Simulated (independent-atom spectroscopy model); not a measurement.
Photoelectron survey of LiAu

Material: LiAu, density 11.557 g/cm³ (from a DFT-relaxed cell). Simulated without chemical shifts from Dirac-Slater cross sections, dipole angular factors and TPP-2M paths; analyser transmission is flat. The TPP-2M gap parameter is set to 0, which shortens the paths if the solid is an insulator. At this photon energy non-dipole terms are ignored and TPP-2M is extrapolated. Listed are full shells bound by more than 14 eV, with kinetic energy above 150 eV and area above 1 % of the strongest (a doublet is listed only if both partners pass the cuts on binding and kinetic energy, and then whole if its stronger partner passes 1 %); Auger lines and the 2s levels of N, O and F are left out, and shallow levels are bands in real solids.

Input settings:

```yaml
task: "xps"
elements: ["Li", "Au"]
counts: [1, 1]
density: 11.557   # g/cm^3
photon_energy: 2984.3   # eV
source_analyser_angle: 60   # deg
valence_electrons: 12
tpp_gap_parameter: 0.0   # eV
```

Conditions: photon energy 2984.3 eV, 60° between source and analyser.

Peaks as binding energy (eV) (assignment, relative intensity): 57.2 (Au 5p3/2, 5.3), 74.2 (Au 5p1/2, 2.6), 83.9 (Au 4f7/2, 14.0), 87.6 (Au 4f5/2, 11.2), 107.2 (Au 5s, 2.4), 335.1 (Au 4d5/2, 39.5), 353.2 (Au 4d3/2, 28.3), 546.3 (Au 4p3/2, 26.4), 642.7 (Au 4p1/2, 11.7), 762.1 (Au 4s, 9.1), 2206.0 (Au 3d5/2, 100.0), 2291.0 (Au 3d3/2, 65.1).

No peak is listed for Li: its lines are not excited, lie outside the range or fall under the cut.
